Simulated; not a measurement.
## A series in volume scale on BP

All results are calculated. Free energy against uniform scaling of the volume at fixed shape and fractions; periodic cell, basis, potentials, k mesh and filling as listed.

The cell before it is scaled or strained (space group P6_3mc, No. 186):
```
BP
1.0
      3.1989     0.0000     0.0000
     -1.5995     2.7703     0.0000
      0.0000     0.0000     5.3076
B P
2 2
Direct
  0.66667 0.33333 0.50041
  0.33333 0.66667 0.00041
  0.66667 0.33333 0.87459
  0.33333 0.66667 0.37459
```

Settings of every row: functional LDA; dispersion none; potentials PAW; wave cutoff 500 eV; density cutoff 2000 eV; k mesh 12x12x4; k shift 0x0x0; occupations fixed; smearing width 0 eV; spin none.

Limits: the cell comes from a prototype or a list of computed structures and needn't be the stable phase.

```
row  volume scale  V (Å³/atom)  energy above lowest point (meV/atom)
  1        0.9406        11.06                                   2.9
  2        0.9703        11.41                                     0
  3             1       11.759                                     ?
  4        1.0297       12.108                                  26.9
  5        1.0594       12.457                                  53.8
```

Question: what energy above lowest point should row 3 give?

Worked fit of energy above lowest point. Take u = (V_r/V)^(2/3) − 1 with V_r = 11.759 Å³ an atom, which is twice the finite (Eulerian) strain; such expansions in the strain, on which the Birch-Murnaghan equation of state is built, carry the rest volume and the bulk modulus. The shown rows have u = 0.0417, 0.02029, -0.01931, -0.03771. Least squares give energy above lowest point = 8.53 − 694.1 × u + 13417 × u² meV/atom; a straight line predicts inner rows, each left out in turn, worse (root mean square 12 against 0.083 meV/atom). All shown rows lie on it to the printed digit. Its lowest point lies at u = 0.0259, or V = 11.32 Å³ an atom, and the curvature there gives the bulk modulus at fixed shape and fractions, B = (4/9)(1 + u)² E″(u)/V = 178 GPa. Letting shape and atoms relax would as a rule lower it, by much in layered, chain or molecular crystals. The withheld row has u = 0, so the fit gives 8.53 − 694.1 × (0) + 13417 × (0)² = 8.5 meV/atom.

The calculation gave 8.5 meV/atom. The fit meets it to the printed digit.

Timing: 5 timed runs behind this (inputs of 4 atoms) took 2.4 to 3.1 s of wall time each (median 2.5 s), on one thread of Intel Xeon at 2.3 GHz. The hosts were shared, and the program was a development build.
